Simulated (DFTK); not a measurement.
# HfS2 in DFTK: the effect of functional

The system is HfS2.

```
Hf S
1.0
     3.63966    0.00000    0.00000
    -1.81983    3.15204    0.00000
     0.00000    0.00000    6.05556
Hf S
1 2
Direct
  0.00000 0.00000 0.00000
  0.33333 0.66667 0.23605
  0.66667 0.33333 0.76395
```

The cell is a database's computed one.

Alike in all runs:

* Program: DFTK 0.8.2
* Task: single point
* Potentials or basis: SG15 1.2 (PBE)
* Cutoff: 1225 eV
* k mesh: 7 × 7 × 4
* Occupations: fermi-dirac, width 0.05 eV
* Spin: no spin polarisation

```tsv
functional	gap on the mesh (eV)	pressure (GPa)	largest force (eV/Å)
LDA	1.01	-4.5	0.25
PBEsol	1.13	-1.0	0.05
RPBE	1.32	5.0	0.42
BLYP	1.23	4.6	0.32
AM05	?	?	?
WC	1.15	-0.8	0.06
```

Problem. What does the run with functional AM05 give?

Solution. gap on the mesh 1.15 eV; pressure -0.6 GPa; largest force 0.01 eV/Å.

Caveats: the potentials were made for another functional, which shifts forces and pressure; spin-orbit coupling is left out, which moves the levels of the heavy elements; an odd mesh through Γ misses points on the zone boundary, where band edges often lie; this functional lacks dispersion, which binds the layers, so the pressure and a relaxed spacing across them are unreliable (some runs).

Runs at the PBE level aren't shown here.

Wall time of the runs with 3 atoms in the input: PBEsol single point, 7.6 min; LDA single point, 7.7 min; WC single point, 7.8 min; BLYP single point, 8 min; AM05 single point, 8.1 min; RPBE single point, 8.2 min. They ran on one thread of Intel Xeon Platinum 8259CL (Skylake/Cascade Lake). Launch command: `julia --threads=1 run.jl`. Each time covers all that its run computed. The hosts were shared, so the times are rough.
